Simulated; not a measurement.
Wanted: the native input for a run.

```yaml
Task: relaxation of cell and atoms
Functional: HSEsol
Potentials_or_basis: built-in PAW
Cutoff: "420 eV (not typed: the program's choice for these potentials)"
k_mesh: 4 × 4 × 4
Occupations: fermi-dirac, width 0.05 eV
Spin: no spin polarisation
```

Crystal: TaRu.

```xyz
2
Lattice="3.1870 0.0000 0.0000 0.0000 3.1870 0.0000 0.0000 0.0000 3.1870" Properties=species:S:1:pos:R:3 pbc="T T T"
Ta    1.5935    1.5935    1.5935
Ru    0.0000    0.0000    0.0000
```

These files were run (other wordings do the same):

input.yaml

```yaml
crystal:
  lattice:
    - [3.187, 0.0, 0.0]
    - [0.0, 3.187, 0.0]
    - [0.0, 0.0, 3.187]
  atoms:
    - { symbol: Ta, position: [0.5, 0.5, 0.5] }
    - { symbol: Ru, position: [0.0, 0.0, 0.0] }
hamiltonian:
  xc:
    exchange: hjs_pbesol
    correlation: pbesol
    exx: { coeff: 0.25, omega: 0.207 }
  pseudopotentials: { kind: paw }
kpoints:
  mp_grid: { grid: [4, 4, 4] }
scf:
  occupations: { method: fermi_dirac, width: 0.05 }
output:
  forces: true
  stress: true
  eigenvalues: true
relax:
  f_tol: 0.01
  max_steps: 40
  cell: { stress_tol: 0.05 }
```

Potentials or basis: built-in PAW.

Command:

```bash
$ dft run input.yaml --threads 2 --pin off --max-ram 5632MiB --backend cpu --events-out ev --progress --plain --runs-dir out
```

Results of the run:

| Item | Value |
| --- | --- |
| Relaxed volume | 15.22 Å³/atom |
| Relaxed cell | a = 3.123 Å, b = 3.123 Å, c = 3.123 Å, α = 90.00°, β = 90.00°, γ = 90.00° |
| Space group after relaxing (to 0.05 Å) | Pm-3m (No. 221) |
| Energy gained by relaxing | 49.5 meV/atom |
| Ionic steps | 4 |
| Pressure after relaxing | 0.0 GPa |
| Band gap on the k mesh | none (metal or under the smearing width) |

Caveat: the k mesh is coarse (spacing up to 0.49 Å⁻¹), so the values aren't converged, least of all with exact exchange; the plane-wave basis is chosen anew once the cell has moved, so the energies of steps on either side of that aren't comparable; the PAW data sets come from PBE, with cores solved anew for the run's functional, which leaves a small shift of forces and pressure.

Run time: 34 s on 2 threads of Arm Neoverse V1, on a shared host, peak memory 0.61 GiB.
